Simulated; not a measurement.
# BAs (F-43m), random displacements

Method: DFT r2SCAN, scalar-relativistic, plane waves, PAW. Cutoff 500 eV, Γ-centred 6×6×6 k-points, Gaussian smearing of 0.05 eV. No spin polarisation. Energies are free energies at this smearing, counted from the undisturbed cell; pressure is positive in compression.

The undisturbed cell (as given, not relaxed at this level):

```
B As
1.0
     4.77700    0.00000    0.00000
     0.00000   -4.77700    0.00000
     0.00000    0.00000   -4.77700
B As
4 4
Direct
  0.00000 0.50000 0.50000
  0.50000 0.00000 0.50000
  0.50000 0.50000 0.00000
  0.00000 0.00000 0.00000
  0.75000 0.75000 0.75000
  0.25000 0.25000 0.75000
  0.25000 0.75000 0.25000
  0.75000 0.25000 0.25000
```

The atoms are displaced (Å, in the unstrained cell):

| atom | ux | uy | uz |
| --- | --- | --- | --- |
| B1 | 0.427 | -0.284 | 0.202 |
| B2 | -0.873 | 0.479 | -0.259 |
| B3 | 0.293 | -0.138 | 0.071 |
| B4 | -0.233 | -0.061 | -0.724 |
| As5 | 0.073 | 0.140 | -0.175 |
| As6 | -0.177 | -0.362 | 0.079 |
| As7 | 0.130 | 0.498 | 0.591 |
| As8 | 0.359 | -0.273 | 0.214 |

Strain (Voigt, engineering shear): (0.0032, 0.0125, -0.0116, -0.0116, -0.0062, 0.0135).

**Question.** What are the energy change, the stress and the forces?

**Answer.** ΔE = 2093.3 meV/atom; stress (xx, yy, zz, yz, xz, xy; compression positive) (39.98, 46.02, 31.39, -14.55, 26.85, 8.41) GPa.
```csv
atom,Fx (eV/Å),Fy,Fz
B1,-1.93,-1.61,-1.58
B2,0.34,-0.14,0.27
B3,3.04,10.53,-0.73
B4,5.38,13.04,3.72
As5,4.75,-9.36,6.96
As6,2.39,5.22,-0.27
As7,-7.88,-8.39,-3.88
As8,-6.10,-9.29,-4.49
```

Cost: 1 run of about 0.57 core-minutes, on AMD EPYC 9R45 (Zen 5) (shared hosts).